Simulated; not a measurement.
# ScF3 (Pm-3m): a series of runs

The runs below take ScF3 through band structure, with PBEsol.

All numbers are computed with an electronic-structure code; they aren't measurements. Logs are shortened: lines on timing, memory, paths and dates and some standing lists are left out, and cuts for length are marked.

## 1. Starting point

It takes space group Pm-3m (No. 221, cubic). Conventional cell: a = 4.012 Å, b = 4.012 Å, c = 4.012 Å, α = 90.00°, β = 90.00°, γ = 90.00°. Around Sc (site symmetry m-3m) lie 6 F at 2.01 Å. Around F (site symmetry 4/mmm) lie 2 Sc at 2.01 Å.

## 2. Band structure, PBEsol

The input, input.yaml:

```yaml
crystal:
  lattice:
    - [4.01245, 0.0, 0.0]
    - [0.0, 4.01245, 0.0]
    - [0.0, 0.0, 4.01245]
  atoms:
    - { symbol: Sc, position: [0.0, 0.0, 0.0] }
    - { symbol: F, position: [0.0, 0.0, 0.5] }
    - { symbol: F, position: [0.0, 0.5, 0.0] }
    - { symbol: F, position: [0.5, 0.0, 0.0] }
kpoints:
  mp_grid: { grid: [7, 7, 7] }
  band_path:
    path:
      - [0.0, 0.0, 0.0]
      - [0.0, 0.5, 0.0]
      - [0.5, 0.5, 0.0]
      - [0.0, 0.0, 0.0]
      - [0.5, 0.5, 0.5]
      - [0.0, 0.5, 0.0]
    npoints: 8
scf:
  occupations: { method: fermi_dirac, width: 0.05 }
hamiltonian:
  xc: pbesol
  pseudopotentials: { kind: all_electron, datasets: crystal }
output:
  forces: true
  stress: true
  eigenvalues: true
```

Potentials or basis: all-electron PAW datasets made for the crystal.

On the command line:

```
> dft run input.yaml --threads 2 --pin off --max-ram 8192MiB --backend cpu --events-out ev --progress --plain --runs-dir out
```

What it wrote:

```text
Warning: RAYON_NUM_THREADS=2 ignored (pool sized by the plan → 2); use --threads N
hamiltonian.pseudopotentials.datasets: crystal makes datasets for this crystal and solves the spheres of its atoms anew in each pass: cutoff 400.0 eV, the density's 1600.0 eV; for an error of 0.50 meV an atom under PBE, 2.0 meV for the cell; an energy difference from a run of another recipe may be off by several times the error for the cell, under r2SCAN by more, where some 0.1 meV an atom stays at smaller errors; F in spheres of 0.926 Å, 7 of its electrons in bands; Sc in spheres of 1.074 Å, 11 of its electrons in bands
Engine: dft, aarch64-unknown-linux-gnu
Pseudopotentials: kind: all_electron
Pseudopotential: Sc, paw, valence charge 11, recommended cutoff 400 eV (normal), crystal/all_electron/pbesol/scalar/gaussian/Sc, Koelling and Harmon's equation, gaussian nucleus
Pseudopotential: F, paw, valence charge 7, recommended cutoff 400 eV (normal), crystal/all_electron/pbesol/scalar/gaussian/F, Koelling and Harmon's equation, gaussian nucleus
Functional definition: PBEsol
  exchange = pbesol_x
  correlation = pbesol_c
Crystal: 4 atoms, lattice volume = 64.599 Å³
Basis set: ecut = 400 eV, 1189 PW (Γ), exchange–correlation on 54×54×54 points (8 copies of the dense FFT grid, shifted against one another)
Bands: 20, of which v1, the nominal top of the filled ones, is band 16 counted from 1 (15 counted from 0)
Symmetry: 48 space group operations
Space group: Pm-3m (ITA 221), of the structure as read, at distance tolerance 4.0e-5 Å
k-points: 20 of 343
Non-local potential: Sc, projectors of the file, l = 0: 2, l = 1: 3, l = 2: 2
Non-local potential: F, projectors of the file, l = 0: 1, l = 1: 2
PAW form: soft (Blöchl's): semilocal exchange-correlation on the pseudo side does not see the compensation charge
PAW one-centre angular grid: Sc, 590 points (default); XC on its mesh's 1875 points in the sphere
PAW one-centre angular grid: F, 110 points (default); XC on its mesh's 1905 points in the sphere
Initial density: superposition of atomic densities (neutral atoms: chi_scale 0, normalization atom)
Initial wavefunctions: pseudopotential atomic-orbital guess
Functional: x = pbesol(κ = 0.804, μ = 0.12345679012345678), c = pbesol(β = 0.046)
iter 1 solved again at ethr=2.52e-2 eV; its pass at ethr=1.00e-1 eV (dr2=8.07e0 eV) is discarded
SCF iter   1: F=—  HF=-28913.417968 eV  |F-HF|=—  |Δ(HF+E_count)|=         —  Δρ=1.20e-1  dr2=8.26e0  ethr=2.52e-2  ⟨swp⟩=2.0  Hψ=1832  notcnv=0
preconditioner: auto → Resta (q_TF=auto, 2.427 Å⁻¹)  ε∞=2.7  [insulator: Δε(μ)=9.448 eV  Ē_g=19.282 eV  σ=0.050 eV  W_gap=1.00  n_scr=18 (ndim 8)  ℏωp=25.3 eV  f_vac=0.151  D(μ)=0.00/eV (n_scr^D=0)  ε∞_Penn≈2.7]
iter 2 solved again at ethr=1.19e-3 eV; its pass at ethr=2.52e-2 eV (dr2=3.81e-1 eV) is discarded
SCF iter   2: F=—  HF=-28911.304853 eV  |F-HF|=—  |Δ(HF+E_count)|=    2.11e0  Δρ=4.01e-2  dr2=3.84e-1  ethr=1.19e-3  ⟨swp⟩=2.5  Hψ=1928  notcnv=0  defer=5
SCF iter   3: F=—  HF=-28911.211954 eV  |F-HF|=—  |Δ(HF+E_count)|=   9.29e-2  Δρ=1.60e-2  dr2=1.55e-1  ethr=1.19e-3  ⟨swp⟩=3.2  Hψ=988  notcnv=0  defer=4
SCF iter   4: F=—  HF=-28911.220216 eV  |F-HF|=—  |Δ(HF+E_count)|=   8.26e-3  Δρ=5.02e-3  dr2=1.21e-2  ethr=4.85e-4  ⟨swp⟩=3.4  Hψ=1049  notcnv=0  defer=6
SCF iter   5: F=—  HF=-28911.233046 eV  |F-HF|=—  |Δ(HF+E_count)|=   1.28e-2  Δρ=9.38e-4  dr2=9.46e-4  ethr=3.79e-5  ⟨swp⟩=3.2  Hψ=908  notcnv=0  defer=5
SCF iter   6: F=—  HF=-28911.234676 eV  |F-HF|=—  |Δ(HF+E_count)|=   1.63e-3  Δρ=3.37e-4  dr2=1.38e-4  ethr=2.95e-6  ⟨swp⟩=3.2  Hψ=984  notcnv=0  defer=5
SCF iter   7: F=—  HF=-28911.235117 eV  |F-HF|=—  |Δ(HF+E_count)|=   4.41e-4  Δρ=9.52e-5  dr2=4.68e-6  ethr=4.30e-7  ⟨swp⟩=3.1  Hψ=877  notcnv=0  defer=3
SCF iter   8: F=—  HF=-28911.235127 eV  |F-HF|=—  |Δ(HF+E_count)|=   9.81e-6  Δρ=4.69e-5  dr2=7.59e-7  ethr=1.46e-8  ⟨swp⟩=4.2  Hψ=1128  notcnv=0  defer=3
SCF iter   9: F=-28911.235127 eV  HF=-28911.235127 eV  |F-HF|=8.00e-9  |Δ(HF+E_count)|=   4.53e-7  Δρ=5.02e-6  dr2=2.13e-8  ethr=2.37e-9  ⟨swp⟩=3.6  Hψ=885  notcnv=0  defer=1
SCF 1 converged in 9 iterations: F = -28911.235132 eV  dr2 = 2.13e-8
  Residual-converged pass: ⟨swp⟩=4.2  Hψ=1082  notcnv=0  max |occ|·‖R‖ = 6.4e-6 eV (tolerance 6.7e-6 eV)  dr2=2.25e-8  dr2_onsite=5.51e-9  max |Δocc| = 0.0e0
NSCF: frozen V_eff on 41 k-points
SCF converged after 9 iterations
Free energy (F): -28911.235132 eV
Harris-Foulkes:  -28911.235132 eV  (|F-HF|=8.00e-9)
Internal energy: -28911.235132 eV  (E = F + TS)
E sigma→0 (E₀):  -28911.235132 eV
Past the cutoff: the bands carry plane waves up to 1.75 times it, of which those up to 1.5 times it add -0.000201 eV an atom, each by itself; the spheres take 0.000392 eV an atom off the energy for waves past 1.75 times it
By the cutoff:   a pressure is off by up to 0.009 GPa (1.2 times the spheres' own share and the shells' term, over an atom's volume, and 0.004 GPa: a bound that held against runs at twice the plane waves)
Past the cutoffs: a stress includes 0.0039 GPa for waves and charges beyond them, in addition to the slope of what the spheres take
In the spheres:  the bands' charges fall short by 4.4e-7 e at most (sound up to 1e-3)
Fermi energy:    3.003599 eV
--- Per-component energies (eV) ---
  E_band       = -385.797626
  E_kinetic    = 712.724548
  E_local      = -2869.105407  (includes V_loc(G=0)·N_el)
  E_nonlocal   = -28.584109
  E_hartree    = 1322.859351
  E_xc         = -275.809258
  E_vxc        = -359.861885  (∫ρ·V_xc dr)
  E_paw        = -28942.168322  (= ΣΔE_a)
  E_vpaw       = -3406.805599  (= ΣTr[D̂ρ^β])
  E_ewald      = -1751.265938
  E_smearing   = -0.000000  (= −TS)
  E_closure    = 2920.114004  (closes the sum)
  Σ components = -28911.235132   (vs F -28911.235132, Δ=3.64e-12)
  The terms above E_closure are by the made datasets' own strengths, without shells solved beside the bands.
--- Forces (eV/Å), atoms counted from 1 ---
  atom   1  Sc    -0.00000000     0.00000000    -0.00000000
  atom   2  F      0.00000000     0.00000000     0.00000000
  atom   3  F      0.00000000     0.00000000    -0.00000000
  atom   4  F     -0.00000000    -0.00000000     0.00000000
  max |Σ_I F_I| component: 1.33e-29 eV/Å
--- Stress (GPa, compression-positive) ---
        0.577597       0.000000       0.000000
        0.000000       0.577597       0.000000
       -0.000000       0.000000       0.577597
  P = ⅓ Tr σ = 0.5776 GPa (5.776 kbar)
--- Band table (eV; the first three rows and the last of 20) ---
  k-point 0: bands = ["-45.8565", "-24.6288", "-24.6288", "-24.6288", "-20.1003", "-19.8369", "-19.8369", "-1.8876", "-1.8876", "-1.8876", "-0.7458", "-0.7458", "-0.7458", "-0.6935", "-0.6935", "-0.6935", "6.1277", "6.1277"]
  k-point 1: bands = ["-45.8556", "-24.7218", "-24.6280", "-24.6280", "-20.0528", "-19.8360", "-19.7095", "-2.0953", "-1.8642", "-1.8642", "-0.9142", "-0.8294", "-0.8294", "-0.7687", "-0.7076", "-0.7076", "6.1350", "6.2976"]
  k-point 2: bands = ["-45.8535", "-24.9128", "-24.6261", "-24.6261", "-20.0180", "-19.8337", "-19.3622", "-2.6635", "-1.7942", "-1.7942", "-1.2244", "-1.0566", "-1.0566", "-0.8197", "-0.7074", "-0.7074", "6.1516", "6.6773"]
  k-point 19: bands = ["-45.8425", "-25.0417", "-25.0409", "-25.0409", "-19.0739", "-19.0605", "-19.0605", "-3.1842", "-3.1031", "-3.1031", "-2.3719", "-2.3524", "-2.3524", "-0.2118", "-0.2118", "-0.1945", "7.6621", "7.6719"]
```

Wall time 7 s (2 threads of Arm Neoverse V2, shared host); peak memory 0.46 GiB.

What came out:

```
Free energy             : -28911.2351 eV
Pressure                : 0.6 GPa
Band gap on the k mesh  : 6.32 eV, indirect (least direct gap 6.82 eV)
Band gap along the path : 6.29 eV, indirect (least direct gap 6.82 eV)
```

Levels at the corners of the path, in eV from the valence-band top:
```
point  band 12  band 13  band 14  band 15  band 16  band 17  band 18  band 19  band 20
    Γ    -0.58    -0.58    -0.53    -0.53    -0.53     6.29     6.29     6.29     7.93
    X    -1.15    -1.15    -0.70    -0.54    -0.54     6.33     7.19     7.19     8.01
    M    -1.13    -1.13    -0.94    -0.94     0.00     7.23     7.23     7.87     8.67
    Γ    -0.58    -0.58    -0.53    -0.53    -0.53     6.29     6.29     6.29     7.93
    R    -2.25    -2.25     0.00     0.00     0.00     7.91     7.91     7.91    10.82
    X    -1.15    -1.15    -0.70    -0.54    -0.54     6.33     7.19     7.19     8.01
```

## 3. Band structure, PBEsol

Changes to input.yaml since step 2:

```diff
@@ -25,3 +25,6 @@
   xc: pbesol
-  pseudopotentials: { kind: all_electron, datasets: crystal }
+  pseudopotentials:
+    kind: all_electron
+    lapw: { basis_error: 0.002 }
+    dirac_shells: { Sc: ["2p"] }
 output:
```

Potentials or basis: all-electron LAPW, inner shells corrected to Dirac's equation.

On the command line:

```
> dft run input.yaml --threads 2 --pin off --max-ram 8192MiB --backend cpu --events-out ev --progress --plain --runs-dir out
```

Wall time 9.7 s (2 threads of Arm Neoverse V2, shared host); peak memory 0.34 GiB.

It converged, with:

```yaml
Free_energy: -28911.3859 eV
Pressure: 0.6 GPa
Band_gap_on_the_k_mesh: 6.32 eV, indirect (least direct gap 6.82 eV)
Band_gap_along_the_path: 6.29 eV, indirect (least direct gap 6.82 eV)
```

Levels at the corners of the path, in eV from the valence-band top:
```csv
point,band 18,band 19,band 20,band 21,band 22,band 23
Γ,-0.53,-0.53,-0.53,6.29,6.29,6.29
X,-0.70,-0.54,-0.54,6.33,7.19,7.19
M,-0.94,-0.94,0.00,7.23,7.23,7.87
Γ,-0.53,-0.53,-0.53,6.29,6.29,6.29
R,0.00,0.00,0.00,7.91,7.91,7.91
X,-0.70,-0.54,-0.54,6.33,7.19,7.19
```

PBEsol gaps usually lie below the measured ones, often by a third to a half.
